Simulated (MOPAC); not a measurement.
# PM7 on RbO: a test of settings

Aim: start from a run with usual settings and see what each changed setting does to the results.

Method: PM7, atoms fixed, no spin polarisation, in MOPAC 23.2.5.

2 further runs of the same task are left out: 1 that didn't finish, 1 set aside as unsound or not needed.

## 1. The structure to begin with

It takes space group Immm (No. 71, orthorhombic). The conventional cell has a = 4.180 Å, b = 5.988 Å, c = 7.064 Å, α = 90.00°, β = 90.00°, γ = 90.00°. Around Rb (site symmetry mm2) lie 6 O at 2.81 to 2.88 Å. O (site symmetry m2m) has 1 O at 1.51 Å as nearest neighbours.

As a file:

```xyz
4
Lattice="-2.0900 2.9940 3.5319 2.0900 -2.9940 3.5319 2.0900 2.9940 -3.5319" Properties=species:S:1:pos:R:3 pbc="T T T"
Rb    0.0000    0.0000    1.8099
Rb    0.0000    0.0000    5.2540
O     0.0000    3.7468    0.0000
O     0.0000    2.2411    0.0000
```

The structure type (database structure) is imposed and need not be the compound's stable one.

## 2. The reference run

The gap of PM6 and PM7 is a difference of Hartree-Fock-like orbital energies, with no screening; it often comes out too large, and it hangs on the parameters.

The input, run.mop:

```
PM7 1SCF GRADIENTS AUX(PRECISION=6) THREADS=1
crystal as a cluster of 2x2x2 conventional cells

Rb 0.000000 1 0.000000 1 1.809896 1
Rb 0.000000 1 0.000000 1 5.253986 1
O 0.000000 1 3.746799 1 0.000000 1
O 0.000000 1 2.241132 1 0.000000 1
Rb 4.179984 1 0.000000 1 1.809896 1
Rb 4.179984 1 0.000000 1 5.253986 1
O 4.179984 1 3.746799 1 0.000000 1
O 4.179984 1 2.241132 1 0.000000 1
Rb 0.000000 1 5.987931 1 1.809896 1
Rb 0.000000 1 5.987931 1 5.253986 1
O 0.000000 1 9.734731 1 0.000000 1
O 0.000000 1 8.229063 1 0.000000 1
Rb 0.000000 1 0.000000 1 8.873777 1
Rb 0.000000 1 0.000000 1 12.317868 1
O 0.000000 1 3.746799 1 7.063882 1
O 0.000000 1 2.241132 1 7.063882 1
Rb 2.089992 1 2.993966 1 5.341837 1
Rb 2.089992 1 2.993966 1 8.785927 1
O 2.089992 1 6.740765 1 3.531941 1
O 2.089992 1 5.235097 1 3.531941 1
Rb 4.179984 1 5.987931 1 1.809896 1
Rb 4.179984 1 5.987931 1 5.253986 1
O 4.179984 1 9.734731 1 0.000000 1
O 4.179984 1 8.229063 1 0.000000 1
Rb 4.179984 1 0.000000 1 8.873777 1
Rb 4.179984 1 0.000000 1 12.317868 1
O 4.179984 1 3.746799 1 7.063882 1
O 4.179984 1 2.241132 1 7.063882 1
Rb 6.269975 1 2.993966 1 5.341837 1
Rb 6.269975 1 2.993966 1 8.785927 1
O 6.269975 1 6.740765 1 3.531941 1
O 6.269975 1 5.235097 1 3.531941 1
Rb 0.000000 1 5.987931 1 8.873777 1
Rb 0.000000 1 5.987931 1 12.317868 1
O 0.000000 1 9.734731 1 7.063882 1
O 0.000000 1 8.229063 1 7.063882 1
Rb 2.089992 1 8.981897 1 5.341837 1
Rb 2.089992 1 8.981897 1 8.785927 1
O 2.089992 1 0.752834 1 3.531941 1
O 2.089992 1 11.223029 1 3.531941 1
Rb 2.089992 1 2.993966 1 12.405718 1
Rb 2.089992 1 2.993966 1 1.722045 1
O 2.089992 1 6.740765 1 10.595823 1
O 2.089992 1 5.235097 1 10.595823 1
Rb 4.179984 1 5.987931 1 8.873777 1
Rb 4.179984 1 5.987931 1 12.317868 1
O 4.179984 1 9.734731 1 7.063882 1
O 4.179984 1 8.229063 1 7.063882 1
Rb 6.269975 1 8.981897 1 5.341837 1
Rb 6.269975 1 8.981897 1 8.785927 1
O 6.269975 1 0.752834 1 3.531941 1
O 6.269975 1 11.223029 1 3.531941 1
Rb 6.269975 1 2.993966 1 12.405718 1
Rb 6.269975 1 2.993966 1 1.722045 1
O 6.269975 1 6.740765 1 10.595823 1
O 6.269975 1 5.235097 1 10.595823 1
Rb 2.089992 1 8.981897 1 12.405718 1
Rb 2.089992 1 8.981897 1 1.722045 1
O 2.089992 1 0.752834 1 10.595823 1
O 2.089992 1 11.223029 1 10.595823 1
Rb 6.269975 1 8.981897 1 12.405718 1
Rb 6.269975 1 8.981897 1 1.722045 1
O 6.269975 1 0.752834 1 10.595823 1
O 6.269975 1 11.223029 1 10.595823 1
Tv 8.359967 1 0.000000 1 0.000000 1
Tv 0.000000 1 11.975862 1 0.000000 1
Tv 0.000000 1 0.000000 1 14.127764 1
```

The run is started by

```
mopac run.mop
```

The log of the run (excerpt; [...] marks lines left out):

```text
[...]
           Empirical Formula: O32 Rb32  =    64 atoms
[...]
     SCF FIELD WAS ACHIEVED
[...]
                                                       MOPAC v23.2.5 Linux
          FINAL HEAT OF FORMATION =       1267.01400 KCAL/MOL =    5301.18659 KJ/MOL
          H.o.F. per unit cell    =         39.59419 KCAL, for 32 unit cells, unit cell = O1 Rb1
          GRADIENT NORM           =       1252.86005          =       156.60751 PER ATOM
          IONIZATION POTENTIAL    =          6.254811 EV
          HOMO LUMO ENERGIES (EV) =         -6.255 -3.661
          NO. OF FILLED LEVELS    =        112
          MOLECULAR WEIGHT        =       3246.9504         POINT GROUP:  C1
          VOLUME OF UNIT CELL     =       1414.441 CUBIC ANGSTROMS
          DENSITY                 =          3.812 GRAMS/CC
                              A   =          8.360 ANGSTROMS
                              B   =         11.976 ANGSTROMS
                              C   =         14.128 ANGSTROMS
[...]
                             CARTESIAN COORDINATES
   1   Rb        0.000000000     0.000000000     1.809896000
   2   Rb        0.000000000     0.000000000     5.253986000
   3    O        0.000000000     3.746799000     0.000000000
   4    O        0.000000000     2.241132000     0.000000000
   5   Rb        4.179984000     0.000000000     1.809896000
   6   Rb        4.179984000     0.000000000     5.253986000
   7    O        4.179984000     3.746799000     0.000000000
   8    O        4.179984000     2.241132000     0.000000000
   9   Rb        0.000000000     5.987931000     1.809896000
  10   Rb        0.000000000     5.987931000     5.253986000
  11    O        0.000000000     9.734731000     0.000000000
  12    O        0.000000000     8.229063000     0.000000000
  13   Rb        0.000000000     0.000000000     8.873777000
[...]
              NET ATOMIC CHARGES AND DIPOLE CONTRIBUTIONS
  ATOM NO.   TYPE          CHARGE      No. of ELECS.   s-Pop       p-Pop
    1         Rb           0.624851        0.3751     0.37512     0.00003
    2         Rb           0.624407        0.3756     0.37556     0.00003
    3          O          -0.638460        6.6385     1.97415     4.66431
    4          O          -0.630885        6.6309     1.97417     4.65672
    5         Rb           0.624918        0.3751     0.37505     0.00003
    6         Rb           0.625139        0.3749     0.37483     0.00003
    7          O          -0.638270        6.6383     1.97416     4.66411
    8          O          -0.630055        6.6301     1.97418     4.65588
    9         Rb           0.622405        0.3776     0.37756     0.00003
   10         Rb           0.621480        0.3785     0.37849     0.00003
   11          O          -0.604433        6.6044     1.97505     4.62938
   12          O          -0.622639        6.6226     1.97503     4.64761
[...]
 * JOB ENDED NORMALLY *
[...]
```

It took 25 s on 1 thread of Arm Neoverse V2, shared host; peak memory 0.031 GiB.

Gap 2.59 eV. The 64 atoms of the cluster fold only a few k-points onto the zone centre, so gap and energy may not be converged in the cluster's size.

## 3. Change: method = AM1

run.mop: that of step 2 with these lines changed.

```diff
@@ -1,2 +1,2 @@
-PM7 1SCF GRADIENTS AUX(PRECISION=6) THREADS=1
+AM1 1SCF GRADIENTS AUX(PRECISION=6) THREADS=1
 crystal as a cluster of 2x2x2 conventional cells
```

The run is started by

```
mopac run.mop
```

The log of the run (excerpt; [...] marks lines left out):

```text
[...]
           Empirical Formula: O32 Rb32  =    64 atoms
[...]
     SCF FIELD WAS ACHIEVED
[...]
                                                       MOPAC v23.2.5 Linux
          FINAL HEAT OF FORMATION =      -5103.33297 KCAL/MOL =  -21352.34513 KJ/MOL
          H.o.F. per unit cell    =       -159.47916 KCAL, for 32 unit cells, unit cell = O1 Rb1
          GRADIENT NORM           =       1466.68810          =       183.33601 PER ATOM
          IONIZATION POTENTIAL    =          7.556993 EV
          HOMO LUMO ENERGIES (EV) =         -7.557 -4.888
          NO. OF FILLED LEVELS    =        112
          MOLECULAR WEIGHT        =       3246.9504         POINT GROUP:  C1
          VOLUME OF UNIT CELL     =       1414.441 CUBIC ANGSTROMS
          DENSITY                 =          3.812 GRAMS/CC
                              A   =          8.360 ANGSTROMS
                              B   =         11.976 ANGSTROMS
                              C   =         14.128 ANGSTROMS
[...]
              NET ATOMIC CHARGES AND DIPOLE CONTRIBUTIONS
  ATOM NO.   TYPE          CHARGE      No. of ELECS.   s-Pop       p-Pop
    1         Rb           0.342796        0.6572     0.00682     0.65038
    2         Rb           0.341384        0.6586     0.00682     0.65179
    3          O          -0.343368        6.3434     1.86412     4.47924
    4          O          -0.342755        6.3428     1.86416     4.47860
    5         Rb           0.342309        0.6577     0.00682     0.65087
    6         Rb           0.341496        0.6585     0.00682     0.65169
    7          O          -0.343484        6.3435     1.86431     4.47917
    8          O          -0.342911        6.3429     1.86423     4.47868
    9         Rb           0.342124        0.6579     0.00684     0.65104
   10         Rb           0.340749        0.6593     0.00684     0.65241
   11          O          -0.339925        6.3399     1.86433     4.47560
   12          O          -0.340532        6.3405     1.86430     4.47624
[...]
 * JOB ENDED NORMALLY *
[...]
```

It took 23 s on 1 thread of Arm Neoverse V2, shared host; peak memory 0.03 GiB.

Totals of another method or basis aren't compared here.

## 4. Change: CUTOFP = 40

run.mop: that of step 3 with these lines changed.

```diff
@@ -1,2 +1,2 @@
-AM1 1SCF GRADIENTS AUX(PRECISION=6) THREADS=1
+PM7 1SCF CUTOFP=40 GRADIENTS AUX(PRECISION=6) THREADS=1
 crystal as a cluster of 2x2x2 conventional cells
```

The run is started by

```
mopac run.mop
```

The log of the run (excerpt; [...] marks lines left out):

```text
[...]
           Empirical Formula: O32 Rb32  =    64 atoms
[...]
     SCF FIELD WAS ACHIEVED
[...]
                                                       MOPAC v23.2.5 Linux
          FINAL HEAT OF FORMATION =       1270.48651 KCAL/MOL =    5315.71555 KJ/MOL
          H.o.F. per unit cell    =         39.70270 KCAL, for 32 unit cells, unit cell = O1 Rb1
          GRADIENT NORM           =       1247.94263          =       155.99283 PER ATOM
          IONIZATION POTENTIAL    =          6.241926 EV
          HOMO LUMO ENERGIES (EV) =         -6.242 -3.650
          NO. OF FILLED LEVELS    =        112
          MOLECULAR WEIGHT        =       3246.9504         POINT GROUP:  C1
          VOLUME OF UNIT CELL     =       1414.441 CUBIC ANGSTROMS
          DENSITY                 =          3.812 GRAMS/CC
                              A   =          8.360 ANGSTROMS
                              B   =         11.976 ANGSTROMS
                              C   =         14.128 ANGSTROMS
[...]
              NET ATOMIC CHARGES AND DIPOLE CONTRIBUTIONS
  ATOM NO.   TYPE          CHARGE      No. of ELECS.   s-Pop       p-Pop
    1         Rb           0.624704        0.3753     0.37526     0.00003
    2         Rb           0.624376        0.3756     0.37559     0.00003
    3          O          -0.638744        6.6387     1.97412     4.66462
    4          O          -0.631281        6.6313     1.97414     4.65714
    5         Rb           0.624772        0.3752     0.37519     0.00003
    6         Rb           0.625104        0.3749     0.37486     0.00003
    7          O          -0.638258        6.6383     1.97414     4.66412
    8          O          -0.630049        6.6300     1.97416     4.65589
    9         Rb           0.622204        0.3778     0.37776     0.00003
   10         Rb           0.621386        0.3786     0.37858     0.00003
   11          O          -0.603157        6.6032     1.97508     4.62808
   12          O          -0.621747        6.6217     1.97505     4.64670
[...]
 * JOB ENDED NORMALLY *
[...]
```

It took 25 s on 1 thread of Arm Neoverse V2, shared host; peak memory 0.034 GiB.

Against the reference run the gap moves by 0.00 eV and the energy by +2.4 meV/atom.

## 5. Change: method = PM6-ORG

run.mop: that of step 4 with these lines changed.

```diff
@@ -1,2 +1,2 @@
-PM7 1SCF CUTOFP=40 GRADIENTS AUX(PRECISION=6) THREADS=1
+PM6-ORG 1SCF GRADIENTS AUX(PRECISION=6) THREADS=1
 crystal as a cluster of 2x2x2 conventional cells
```

The run is started by

```
mopac run.mop
```

The log of the run:

```text
[... start of the log left out ...]
    52         O          6.2700     11.2230      3.5319
    53        Rb          6.2700      2.9940     12.4057
    54        Rb          6.2700      2.9940      1.7220
    55         O          6.2700      6.7408     10.5958
    56         O          6.2700      5.2351     10.5958
    57        Rb          2.0900      8.9819     12.4057
    58        Rb          2.0900      8.9819      1.7220
    59         O          2.0900      0.7528     10.5958
    60         O          2.0900     11.2230     10.5958
    61        Rb          6.2700      8.9819     12.4057
    62        Rb          6.2700      8.9819      1.7220
    63         O          6.2700      0.7528     10.5958
    64         O          6.2700     11.2230     10.5958

          DATA ARE NOT AVAILABLE FOR ELEMENT NO. 37

          Parameters for some elements are missing

           Empirical Formula: O32 Rb32  =    64 atoms

 ******************************************************************************
 *                                                                            *
 *     Error and normal termination messages reported in this calculation     *
 *                                                                            *
 * Parameters for some elements are missing                                   *
 * JOB ENDED NORMALLY                                                         *
 *                                                                            *
 ******************************************************************************

 TOTAL JOB TIME:             0.00 SECONDS

 == MOPAC DONE ==
```

It took 0.04 s on 1 thread of Arm Neoverse V2, shared host; peak memory 0.014 GiB.

The program refused the job: «Parameters for some elements are missing».

## 6. Change: method = RM1

run.mop: that of step 5 with these lines changed.

```diff
@@ -1,2 +1,2 @@
-PM6-ORG 1SCF GRADIENTS AUX(PRECISION=6) THREADS=1
+RM1 1SCF GRADIENTS AUX(PRECISION=6) THREADS=1
 crystal as a cluster of 2x2x2 conventional cells
```

The run is started by

```
mopac run.mop
```

The log of the run:

```text
[... start of the log left out ...]
    56         O          6.2700      5.2351     10.5958
    57        Rb          2.0900      8.9819     12.4057
    58        Rb          2.0900      8.9819      1.7220
    59         O          2.0900      0.7528     10.5958
    60         O          2.0900     11.2230     10.5958
    61        Rb          6.2700      8.9819     12.4057
    62        Rb          6.2700      8.9819      1.7220
    63         O          6.2700      0.7528     10.5958
    64         O          6.2700     11.2230     10.5958

  O: (RM1): G.B. ROCHA, R.O. FREIRE, A.M.SIMAS, J.J.P. STEWART, J. COMP. CHEM. 27, 1101 (2006)
 DATA ARE NOT AVAILABLE FOR ELEMENT NO. 37

          SOME ELEMENTS HAVE BEEN SPECIFIED FOR WHICH
          NO PARAMETERS ARE AVAILABLE.  CALCULATION STOPPED.

          Parameters for some elements are missing

           Empirical Formula: O32 Rb32  =    64 atoms

 ******************************************************************************
 *                                                                            *
 *     Error and normal termination messages reported in this calculation     *
 *                                                                            *
 * Parameters for some elements are missing                                   *
 * JOB ENDED NORMALLY                                                         *
 *                                                                            *
 ******************************************************************************

 TOTAL JOB TIME:             0.01 SECONDS

 == MOPAC DONE ==
```

Wall time 0.04 s (1 thread of Arm Neoverse V2, shared host); peak memory 0.014 GiB.

The program refused the job: «Parameters for some elements are missing».

## 7. Change: ITRY = 3

run.mop: that of step 6 with these lines changed.

```diff
@@ -1,2 +1,2 @@
-RM1 1SCF GRADIENTS AUX(PRECISION=6) THREADS=1
+PM7 1SCF ITRY=3 GRADIENTS AUX(PRECISION=6) THREADS=1
 crystal as a cluster of 2x2x2 conventional cells
```

The run is started by

```
mopac run.mop
```

The log of the run:

```text
[... start of the log left out ...]
    54      Rb          6.26997500  *   2.99396600  *   1.72204500  *
    55       O          6.26997500  *   6.74076500  *  10.59582300  *
    56       O          6.26997500  *   5.23509700  *  10.59582300  *
    57      Rb          2.08999200  *   8.98189700  *  12.40571800  *
    58      Rb          2.08999200  *   8.98189700  *   1.72204500  *
    59       O          2.08999200  *   0.75283400  *  10.59582300  *
    60       O          2.08999200  *  11.22302900  *  10.59582300  *
    61      Rb          6.26997500  *   8.98189700  *  12.40571800  *
    62      Rb          6.26997500  *   8.98189700  *   1.72204500  *
    63       O          6.26997500  *   0.75283400  *  10.59582300  *
    64       O          6.26997500  *  11.22302900  *  10.59582300  *
    65      Tv          8.35996700  *   0.00000000  *   0.00000000  *
    66      Tv          0.00000000  *  11.97586200  *   0.00000000  *
    67      Tv          0.00000000  *   0.00000000  *  14.12776400  *

          THE SCF CALCULATION FAILED.

          UNABLE TO ACHIEVE SELF-CONSISTENCE

 ******************************************************************************
 *                                                                            *
 *     Error and normal termination messages reported in this calculation     *
 *                                                                            *
 * THE SCF CALCULATION FAILED.                                                *
 * UNABLE TO ACHIEVE SELF-CONSISTENCE                                         *
 * JOB ENDED NORMALLY                                                         *
 *                                                                            *
 ******************************************************************************

 TOTAL JOB TIME:             0.39 SECONDS

 == MOPAC DONE ==
```

Wall time 0.42 s (1 thread of Arm Neoverse V2, shared host); peak memory 0.021 GiB.

The run did not converge: «UNABLE TO ACHIEVE SELF-CONSISTENCE».

## 8. Change: cluster = 1x1x1

The input, run.mop:

```
PM7 1SCF GRADIENTS AUX(PRECISION=6) THREADS=1
crystal as a cluster of 1x1x1 conventional cells

Rb 0.000000 1 0.000000 1 1.809896 1
Rb 0.000000 1 0.000000 1 5.253986 1
O 0.000000 1 3.746799 1 0.000000 1
O 0.000000 1 2.241132 1 0.000000 1
Rb 2.089992 1 2.993966 1 5.341837 1
Rb 2.089992 1 2.993966 1 1.722045 1
O 2.089992 1 0.752834 1 3.531941 1
O 2.089992 1 5.235097 1 3.531941 1
Tv 4.179984 1 0.000000 1 0.000000 1
Tv 0.000000 1 5.987931 1 0.000000 1
Tv 0.000000 1 0.000000 1 7.063882 1
```

The run is started by

```
mopac run.mop
```

The log of the run:

```text
[... start of the log left out ...]

     1        Rb          0.0000      0.0000      1.8099
     2        Rb          0.0000      0.0000      5.2540
     3         O          0.0000      3.7468      0.0000
     4         O          0.0000      2.2411      0.0000
     5        Rb          2.0900      2.9940      5.3418
     6        Rb          2.0900      2.9940      1.7220
     7         O          2.0900      0.7528      3.5319
     8         O          2.0900      5.2351      3.5319

 General Reference for PM7:
 "Optimization of Parameters for Semiempirical Methods VI: More Modifications to the
 NDDO Approximations and Re-optimization of Parameters", J. J. P. Stewart, J. Mol. Mod., 1:32, 19 (2013)

           Empirical Formula: O4 Rb4  =     8 atoms

          Excessive size of lattice vector summation
          To avoid this problem, pack atoms more tightly in the central unit cell (try MAKPOL)
          To over-ride this safety check, add keyword 'GEO-OK'

 ******************************************************************************
 *                                                                            *
 *     Error and normal termination messages reported in this calculation     *
 *                                                                            *
 * Excessive size of lattice vector summation                                 *
 * JOB ENDED NORMALLY                                                         *
 *                                                                            *
 ******************************************************************************

 TOTAL JOB TIME:             0.00 SECONDS

 == MOPAC DONE ==
```

It took 0.03 s on 1 thread of Arm Neoverse V2, shared host; peak memory 0.014 GiB.

The program refused the job: «Excessive size of lattice vector summation».

## 9. Results

| change | ends | gap (eV) | energy (meV/atom) | pressure (GPa) | time |
| --- | --- | --- | --- | --- | --- |
| none | converged | 2.59 | 0 | – | 25 s |
| method = AM1 | converged | +0.08 | – | – | 23 s |
| CUTOFP = 40 | converged | 0.00 | +2.4 | – | 25 s |
| method = PM6-ORG | refused | – | – | – | 0.04 s |
| method = RM1 | refused | – | – | – | 0.04 s |
| ITRY = 3 | not converged | – | – | – | 0.42 s |
| cluster = 1x1x1 | refused | – | – | – | 0.03 s |

The first row holds values, the others changes from it. Keys are the program's: temperature in eV (tblite) or K (CP2K), cutoffs in Ry, CUTOFP in Å. CUTOFP = 40 moves the energy by +2.4 meV/atom. 4 of the 6 changes gave no result. The changed runs test settings; they are no properties of the crystal.
